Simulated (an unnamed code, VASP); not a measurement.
## Eu in VASP and in the unnamed code

```
Eu
1.0
    -2.27550    2.27550    2.27550
     2.27550   -2.27550    2.27550
     2.27550    2.27550   -2.27550
Eu
1
Cartesian
  0.0000 0.0000 0.0000
```

Alike in both runs: task relaxation of cell and atoms; functional LDA; k mesh 16 × 16 × 16; occupations fermi-dirac, width 0.05 eV; collinear spin.

```csv
,VASP,unnamed code
version,VASP 6.6.1,unnamed code
potentials or method,"VASP PAW PBE potentials, release 64 (Eu)","PAW with the unnamed code's default frozen-core files, scalar-relativistic"
plane-wave cutoff (eV),600,420
valence electrons in the cell,17,17
```

```tsv
	VASP	unnamed code	unnamed code less VASP
net moment per atom (μB)	7.13	7.17	+0.037
size of the moment on the site where the two differ most (μB)	6.64	6.93	+0.288
relaxed volume (Å³/atom)	34.20	34.59	+0.381
relaxed cell length with the largest relative difference (Å)	3.542	3.555	+0.0131
energy change over the relaxation (meV/atom)	-190	-169	+20.5
```

Site moments also hang on the region over which each program counts them.

Caveats: the volume moved by over 15 % (VASP); the PAW data sets were made with another functional, which shifts forces and pressure a little (VASP). The state reached can hang on the start; a lower one may exist. Zero-point motion and thermal expansion aren't in these numbers.

Run times:

|  | VASP | unnamed code |
| --- | --- | --- |
| wall time | not given | 25 s |
| run on | 1 core | 4 threads |
| processor | Intel Xeon Platinum 8488C (Sapphire Rapids) | Intel Xeon Platinum 8375C (Ice Lake) |
| launch command | `mpirun -np 1 vasp_std > vasp.out` | `dft run input.yaml --threads 4 --pin off --max-ram 10240MiB --backend cpu --events-out ev --progress --plain --runs-dir out` |

Each run was timed once on a shared host, so it is rough. The unnamed code's time covers its whole relaxation, of 8 steps. The unnamed code was a development build. These times show the scale of the cost.
